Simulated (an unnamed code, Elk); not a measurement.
Do two all-electron codes agree on HgPt?

```
Hg Pt
1.0
     2.97100    0.00000    0.00000
     0.00000    2.97100    0.00000
     0.00000    0.00000    3.82500
Hg Pt
1 1
Direct
  0.00000 0.00000 0.00000
  0.50000 0.50000 0.50000
```

Atom numbers follow the list: Hg1, Pt2.

The geometry is COD entry 1523215, unchecked; take it as a test cell.

No spin–orbit coupling, which matters for the heavy atoms here.

Methods: DFT, PBE, all-electron LAPW, scalar-relativistic (unnamed code); DFT, PBE, all-electron APW+lo, Dirac cores, scalar-relativistic bands (Elk 11.2.3 with local patches).

For LAPW: a Γ-centred 12×12×10 k mesh, Fermi–Dirac smearing of 0.03 eV, basis error target 0.5 meV/atom, no spin polarisation. Elk uses a Γ-centred 11×11×9 k mesh, Fermi–Dirac smearing of 0.0544 eV, R·Kmax = 8 on the mean sphere radius, lmax = 10.

Levels are in eV from the Fermi level of each run, named by the unnamed code's filling and matched by band index.

```csv
quantity,unnamed code,Elk,difference
"third level below zero at A (0.500, 0.500, 0.500)",-4.479,-4.483,-0.004
"highest filled level at A (0.500, 0.500, 0.500)",-0.022,-0.001,+0.021
"lowest empty level at A (0.500, 0.500, 0.500)",1.753,1.740,-0.013
"third empty level at A (0.500, 0.500, 0.500)",6.010,6.005,-0.005
"third level below zero at M (0.500, 0.500, 0.000)",-0.152,-0.165,-0.013
"highest filled level at M (0.500, 0.500, 0.000)",-0.029,-0.006,+0.023
"lowest empty level at M (0.500, 0.500, 0.000)",4.130,4.136,+0.006
"third level below zero at Γ (0.000, 0.000, 0.000)",-1.175,-1.163,+0.012
"highest filled level at Γ (0.000, 0.000, 0.000)",-0.913,-0.893,+0.020
"lowest empty level at Γ (0.000, 0.000, 0.000)",1.588,1.585,-0.003
```

Problem. How closely do the listed levels (all under 8 eV) agree, and where least?

Solution. On average within 12 meV; the largest difference is 23 meV, for the highest filled level at M (0.500, 0.500, 0.000). Mesh, smearing or basis can differ between the runs, so the differences give a measure of numerical error and don't rank the programs.

Wall-clock times with 2 atoms in the input: unnamed code, 2 min on one thread (processor not recorded). Some hosts were shared, so the times are rough. The unnamed code was a development build.
